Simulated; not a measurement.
## Compressing Sb2Ru

All numbers below come from DFT PBEsol, scalar-relativistic, plane waves, PAW. (420 eV cutoff, 6×6×12 k-mesh, Gaussian smearing of 0.10 eV, no spin polarisation)

The relaxed crystal:

```
Sb Ru
1.0
     5.95745    0.00000    0.00000
     0.00000    6.66416    0.00000
     0.00000    0.00000    3.17552
Sb Ru
4 2
Direct
  0.18212 0.35733 0.00000
  0.81788 0.64267 0.00000
  0.68212 0.14267 0.50000
  0.31788 0.85733 0.50000
  0.00000 0.00000 0.00000
  0.50000 0.50000 0.50000
```

Cell and atoms are relaxed at each pressure within the symmetry of the start, at zero temperature, so transitions that lower the symmetry aren't seen. The k-mesh given is that at zero pressure and may differ at others. a, b and c are the lengths of the cell vectors above.

```
P (GPa) V (Å³/atom) V/V0  a (Å) b (Å) c (Å)
     -1        21.17  1.008  5.968  6.679  3.187
      0        21.01  1.000  5.957  6.664  3.176
      1        20.85  0.992  5.946  6.648  3.165
      4        20.41  0.972  5.912  6.608  3.135
     12        19.45  0.926  5.836  6.518  3.069
     25        18.29  0.871  5.738  6.404  2.987
     50        16.77  0.798  5.595  6.248  2.878
     90        15.21  0.724  5.427  6.084  2.763
```

(1) What bulk modulus and pressure derivative fit these points?

(2) Which cell vector or vectors give way most up to 90 GPa?

Answers

(1) A third-order Birch–Murnaghan fit gives B0 = 131 GPa and B0' = 4.6.

(2) c: the changes are a -8.9 %, b -8.7 %, c -13.0 %.

Timing: 8 of the runs behind this (inputs of 6 atoms) took 1.9 to 5.6 min of wall time each (median 4.2 min), on one thread of Arm Neoverse V1 or Arm Neoverse V2. Among them: PBEsol cell relaxation, 1.9 min. Launch command: `dft run input.yaml --threads 1 --pin off --max-ram 2560MiB --backend cpu --events-out ev --progress --plain --runs-dir out`. The hosts were shared, and the program was a development build.
